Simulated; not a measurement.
Method: DFT PBE+D3(BJ), scalar-relativistic, plane waves, PAW. All cells share a 420 eV cutoff and Γ-centred k meshes spaced at most about 0.3 Å⁻¹ (2π included). No spin polarisation.

All energies are static (0 K, no zero-point motion).

Compare these two cells of SiO2, each relaxed at this level.

A.

```
CELL_PARAMETERS angstrom
2.68655 0.00000 0.00000
-1.34327 2.32662 0.00000
0.00000 0.00000 4.60303
ATOMIC_POSITIONS crystal
Si 0.00000 0.00000 0.50000
O 0.33333 0.66667 0.69894
O 0.66667 0.33333 0.30106
```

B.

```
CELL_PARAMETERS angstrom
2.68643 0.00000 0.00000
-1.34322 2.32652 0.00000
0.00000 0.00000 9.47167
ATOMIC_POSITIONS crystal
Si 0.33333 0.66667 0.75840
Si 0.66667 0.33333 0.24160
O 0.00000 0.00000 0.66166
O 0.66667 0.33333 0.85503
O 0.00000 0.00000 0.33834
O 0.33333 0.66667 0.14497
```

Question: Which would you expect to be lower, and how large is the difference?

Answer: A is lower, by 4 meV/atom. A has the cadmium iodide type, space group P-3m1 (No. 164), 9.6 Å³/atom and a gap of 6.15 eV on its mesh; B has space group P-3m1 (No. 164), 9.9 Å³/atom and a gap of 6.19 eV. Counting O atoms around Si (those within 1.25 times the shortest such distance or 1.15 times the sum of covalent radii), A and B both have Si 6. Both come from invented guesses. Shaken at random and relaxed again, A came back. Shaken at random and relaxed again, B falls into a cell with the cadmium chloride type, space group R-3m (No. 166), 5 meV/atom lower, so it is a saddle point or a shallow minimum. The lowest form computed isn't among them: it has space group P3_221 (No. 154), 12.6 Å³/atom, is reached from a cell as deposited in COD and lies 272 meV/atom below the best shown. Checks on A: no imaginary mode on a 3×3×2 q mesh.

Kohn–Sham gaps at this level usually fall short of measured ones. Some types were kept out of the candidates beforehand, so the set may lack a known form.
